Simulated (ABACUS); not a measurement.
TiNi in ABACUS: convergence with density cutoff

Input of the first run (density cutoff 160 Ry); the others differ in this setting and in those tied to it:

File INPUT:

```
INPUT_PARAMETERS
suffix              TiNi
calculation         scf
basis_type          pw
pseudo_dir          ./
symmetry            1
dft_functional      GGA_X_RPBE+GGA_C_PBE
ecutwfc             40
pseudo_rcut         10
nspin               2
nbands              20
ks_solver           dav
smearing_method     mv
smearing_sigma      0.00734986
scf_thr             1e-08
scf_nmax            100
mixing_type         broyden
mixing_beta         0.4
cal_force           1
cal_stress          1
ecutrho             160
kpar                4
```

File STRU:

```
ATOMIC_SPECIES
Ni 58.6934 ni_pbe_v1.4.uspp.F.UPF
Ti 47.8670 ti_pbe_v1.4.uspp.F.UPF

LATTICE_CONSTANT
1.8897261246

LATTICE_VECTORS
2.9880661300 0.0000000000 0.0000000000
0.0000000000 2.9880661300 0.0000000000
0.0000000000 0.0000000000 2.9880661300

ATOMIC_POSITIONS
Direct

Ni
0.0
1
0.0051730000 -0.0022840000 0.0012390000 1 1 1 mag 1

Ti
0.0
1
0.4989270000 0.5035890000 0.5006390000 1 1 1 mag 1
```

Contents of KPT:

```
K_POINTS
0
Gamma
6 6 6 0 0 0
```

Potentials or basis: GBRV ultrasoft 1.5 PBE, plane waves.

The run is started by

```sh
$ OMP_NUM_THREADS=1 mpirun -np 4 abacus > log
```

The cell isn't the ideal one: atoms moved at random.

The cell comes from a database or a generator and needn't be the stable form of this composition.

Hardware: 4 MPI ranks on Intel(R) Xeon(R) Platinum 8488C (Sapphire Rapids), on a shared host.

Task: The values tried are 160 Ry, 200 Ry, 240 Ry, 320 Ry, 400 Ry, 480 Ry, 640 Ry, loosest first. From which on does the energy stay within 1 meV/atom of the tightest run that finished?

Result: From 200 Ry on.

| density cutoff | energy less the tightest run, at zero smearing (meV/atom) | pressure (GPa) | largest force (eV/Å) | absolute moment (μB) | SCF cycles | CPU time (s) |
| --- | --- | --- | --- | --- | --- | --- |
| 160 Ry | -8.71 | 5.64 | 0.122 | 0.67 | 22 | 140 |
| 200 Ry | -0.06 | 5.33 | 0.111 | 0.00 | 23 | 150 |
| 240 Ry | 0.11 | 5.33 | 0.114 | 0.00 | 23 | 170 |
| 320 Ry | -0.03 | 5.32 | 0.113 | 0.00 | 23 | 220 |
| 400 Ry | -0.04 | 5.29 | 0.113 | 0.00 | 23 | 270 |
| 480 Ry | 0.04 | 5.29 | 0.113 | 0.00 | 23 | 330 |
| 640 Ry | 0.00 | 5.28 | 0.113 | 0.00 | 23 | 450 |

Against the tightest run, the pressure stays within 0.1 GPa from 200 Ry on; the largest force stays within 0.005 eV/Å from 200 Ry on; the absolute moment stays within 0.02 μB from 200 Ry on. The tightest run that finished is the yardstick and may itself not be fully converged.

Caveat, for the tightest run too: there are fewer bands than atomic start orbitals, so a level may be missed at k points of high symmetry; the potentials were made for another functional, which shifts forces and pressure.
